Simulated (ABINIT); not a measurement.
ZrSiTe:

```
CELL_PARAMETERS angstrom
3.69000 0.00000 0.00000
0.00000 3.69000 0.00000
0.00000 0.00000 9.56000
ATOMIC_POSITIONS crystal
Te 0.50000 0.00000 0.36000
Te 0.00000 0.50000 0.64000
Zr 0.50000 0.00000 0.77000
Zr 0.00000 0.50000 0.23000
Si 0.50000 0.50000 0.00000
Si 0.00000 0.00000 0.00000
```

* Program: ABINIT 10.8.3 (patched build)
* Task: single point
* Functional: PBE
* Potentials or basis: JTH PAW PBE v2.0
* Cutoff: 463 eV
* k mesh: 7 × 7 × 3
* Occupations: fermi-dirac, width 0.05 eV
* Spin: no spin polarisation

On this cell: pressure 1.1 GPa; largest force 1.136 eV/Å; band gap on the k mesh none (metal or under the smearing width).

The same run follows on a disturbed copy (atoms moved at random, drawn with an rms of 0.05 Å):

```
Te Zr Si
1.0
     3.69000    0.00000    0.00000
     0.00000    3.69000    0.00000
     0.00000    0.00000    9.56000
Te Zr Si
2 2 2
Direct
  0.49235 0.00952 0.36496
  0.00425 0.49458 0.63492
  0.50381 0.98454 0.76614
  0.00385 0.51247 0.22349
  0.49555 0.50662 0.99815
  0.99555 0.00787 0.99869
```

Task: What does the disturbed cell give?

Result: The energy (extrapolated to zero smearing) moves by -0.1 meV/atom; pressure 0.5 GPa; largest force 1.194 eV/Å; band gap on the k mesh none (metal or under the smearing width).

Forces in eV/Å, atoms in the order of the input:
```
Te   0.284  0.019 -0.217
Te  -0.047 -0.207 -0.179
Zr  -0.059  0.493  1.086
Zr  -0.332 -0.163 -0.319
Si   0.072 -0.062 -0.158
Si   0.081 -0.081 -0.213
```

Stress tensor (GPa, compression positive):
```
 1.45  0.02  0.31
 0.02  1.51 -0.39
 0.31 -0.39 -1.35
```

Caveats: forces of over 1 eV/Å show positions far from the minimum, so gaps and moduli don't describe the material at rest (some runs).

Run times: of two timed runs behind this (PBE single point; inputs of 6 atoms), the shorter took 2.9 min of wall time and the longer 6.4 min, on one thread of Arm Neoverse V2. Launch command: `abinit run.abi > log 2>&1`. The hosts were shared, so the times are rough.
